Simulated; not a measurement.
**NbN: how the settings move a single-point run**

How sensitive is a single-point run of NbN to its settings? A reference run comes first, then one run with altered input.

Program: an electronic-structure code. Level of theory: reference: DFT, PBEsol, PAW with the program's default frozen-core files, scalar-relativistic. These are calculated values, not measurements.

### Step 1. The system as given

The structure is cubic, space group Fm-3m (No. 225). Conventional cell: a = 4.389 Å, b = 4.389 Å, c = 4.389 Å, α = 90.00°, β = 90.00°, γ = 90.00°. Nb (site symmetry m-3m) is surrounded by 6 N at 2.19 Å. Around N (site symmetry m-3m) lie 6 Nb at 2.19 Å.

Structure file:

```xyz
2
Lattice="0.0000 2.1945 2.1945 2.1945 0.0000 2.1945 2.1945 2.1945 0.0000" Properties=species:S:1:pos:R:3 pbc="T T T"
Nb    2.1945    2.1945    2.1945
N     0.0000    0.0000    0.0000
```

### Step 2. Reference

input.yaml reads:

```yaml
crystal:
  lattice:
    - [0.0, 2.1945, 2.1945]
    - [2.1945, 0.0, 2.1945]
    - [2.1945, 2.1945, 0.0]
  atoms:
    - { symbol: Nb, position: [0.5, 0.5, 0.5] }
    - { symbol: "N", position: [0.0, 0.0, 0.0] }
kpoints:
  mp_grid: { grid: [13, 13, 13] }
  band_path:
    path:
      - [0.0, 0.0, 0.0]
      - [0.5, 0.0, 0.5]
      - [0.625, 0.25, 0.625]
      - [0.375, 0.375, 0.75]
      - [0.0, 0.0, 0.0]
      - [0.5, 0.5, 0.5]
      - [0.5, 0.25, 0.75]
      - [0.5, 0.0, 0.5]
    npoints: 5
scf:
  occupations: { method: fermi_dirac, width: 0.08 }
hamiltonian:
  xc: pbesol
  pseudopotentials: { kind: paw }
output:
  forces: true
  stress: true
  eigenvalues: true
  efg: { contact_densities: true }
  write_density: true
  write_potential: true
  elf: true
  volumetric_format: npy
```

On the command line:

```sh
$ dft run input.yaml --threads 1 --pin off --max-ram 2048MiB --backend cpu --events-out ev --progress --plain --runs-dir out
```

### Step 3. Changing settings: hubbard.sites [{species: Nb, l: d, u_eff: 4.0}], hubbard.double_counting amf

input.yaml, as its differences from that of step 2:

```diff
@@ -26,2 +26,3 @@
   pseudopotentials: { kind: paw }
+  hubbard: { sites: [{ species: Nb, l: d, u_eff: 4.0 }], double_counting: amf }
 output:
@@ -31,5 +32 @@
   efg: { contact_densities: true }
-  write_density: true
-  write_potential: true
-  elf: true
-  volumetric_format: npy
```

**Question.** What will these runs give? Wanted: for each run, ending; energy change; pressure; gap; force.

**Answer**, as computed:

```tsv
run	ending	energy change	pressure (GPa)	gap (eV)	force (eV/Å)	cycles	time
reference	converged	0	-2.0	0.00	0.00	6	5.2 s
1: hubbard.sites [{species: Nb, l: d, u_eff: 4.0}], hubbard.double_counting amf	converged	-39.6 meV/atom (Hubbard term changed: no physical gain or loss)	-1.3	0.00	0.00	7	6.3 s
```

Times don't compare one to one where runs were asked for different outputs or read a saved state (see the inputs); cycles may leave out searches for a lower state.

Residual by cycle in the longest SCF loop of each run; runs are numbered as in the table. The quantity is the density residual dr2, in eV.

```tsv
cycle	reference	run 1
1	0.027	3
2	0.0121	0.249
3	7.0e-5	0.0183
4	2.8e-6	4.1e-4
5	2.0e-8	9.5e-6
6	6.5e-11	1.3e-7
7	-	4.0e-8
```

**Reading.** Changing the Hubbard U and double counting of the Hubbard term moves the energy by -39.6 meV/atom, and the pressure goes from -2.0 to -1.3 GPa. The U term adds an energy of its own, so the shift says nothing about which run is better. A changed U is a change of model: its shifts are not errors of convergence.

Time and hardware: of two timed runs behind this (inputs of 2 atoms), the shorter took 5.2 s of wall time and the longer 6.3 s, on one thread of Arm Neoverse V1. The hosts were shared, so the times are rough. The program was a development build.
